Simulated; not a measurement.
# Li on a Pb site in TePb, calculated

Computed with a plane-wave PAW code (scalar-relativistic, PAW set soft_2): PBE, collinear spin, 420 eV cutoff, k-mesh 2×2×2 shifted by half a step.

The relaxed host crystal (Kohn–Sham gap 0.83 eV):

```
Te Pb
1.0
     0.00000    3.28478    3.28478
     3.28478    0.00000    3.28478
     3.28478    3.28478    0.00000
Te Pb
1 1
Direct
  0.00000 0.00000 0.00000
  0.50000 0.50000 0.50000
```

Supercell of 32 atoms, rows of the matrix [[1,1,-3],[-3,1,1],[1,1,1]] times the cell vectors; Li on a Pb site at (0.500, 0.500, 0.500) in fractions of the cell above. Atoms are relaxed at the host's cell.

How does the lattice relax around the defect, and where do the electrons go?

Distances from the Li atom (Å), by shell of the perfect crystal:

```
shell  perfect crystal  relaxed, charge 0
 6 Te             3.28               3.24
```

```tsv
charge	moment of the cell (μB)	moment on Li (μB)	gap of the cell on the mesh (eV)	carriers
0	0.99	0.00	0.00	in a band of the host or near its edge
```

On this mesh the host's own supercell has a gap of 1.69 eV.

What do these numbers say about the valence and the carriers?

At charge 0 a carrier lies in a band of the host or at its edge (levels aligned by the semicore states), so it isn't shown to be bound to the defect (semilocal functionals spread carriers too far and can miss a bound one), and no level is taken from that state.

No formation energy is given, since the neutral cell holds a carrier in a band.

Relaxed cell at charge 0:

```
TePb Li_Pb charge 0
1.0
    -6.5696   -6.5696    6.5696
     6.5696   -6.5696   -6.5696
     6.5696    6.5696    6.5696
Te Li Pb
16 1 15
Direct
  0.2500 0.5035 0.2535
  0.0035 0.5035 0.5000
  0.5000 0.2500 0.2500
  0.2500 0.2500 0.5000
  0.0000 0.2500 0.7500
  0.7500 0.5000 0.7500
  0.5000 0.5000 0.0000
  0.0035 0.7500 0.2535
  0.7500 0.0000 0.2500
  0.4965 0.9965 0.5000
  0.2500 0.9965 0.7465
  0.0000 0.0000 0.0000
  0.7500 0.2500 0.0000
  0.7500 0.7500 0.5000
  0.4965 0.7500 0.7465
  0.2500 0.7500 0.0000
  0.2500 0.7500 0.5000
  0.0019 0.7500 0.7481
  0.4981 0.5019 0.5000
  0.2500 0.5019 0.7481
  0.0019 0.5019 0.0039
  0.7500 0.7500 0.0000
  0.4981 0.7500 0.2519
  0.0019 0.9981 0.5000
  0.7500 0.2500 0.5000
  0.4981 0.2461 0.7481
  0.2500 0.2500 0.0000
  0.0019 0.2539 0.2519
  0.7539 0.5019 0.2519
  0.7461 0.9981 0.7481
  0.4981 0.9981 0.9961
  0.2500 0.9981 0.2519
```

Caveats: semilocal functionals make gaps too small, which shifts levels too; small supercell, so energies and levels can be off by tenths of an eV; the atoms kept the symmetry of the start, so a distorted state could lie lower.

Timing: 5 of the runs behind this took 1.2 to 86 s of wall time each (median 12 s), on 8 threads of Arm Neoverse V1. Among them: PBE cell relaxation (2 atoms), 1.5 s; PBE single point (32 atoms), 12 s; PBE phonon run, 22 s; PBE relaxation (32 atoms), 86 s. Launch command: `dft run input.yaml --threads 8 --pin off --max-ram 16384MiB --backend cpu --events-out ev --progress --plain --runs-dir out`. Each time covers all that its run computed. The machines were shared, so the times are rough. The program was a development build.
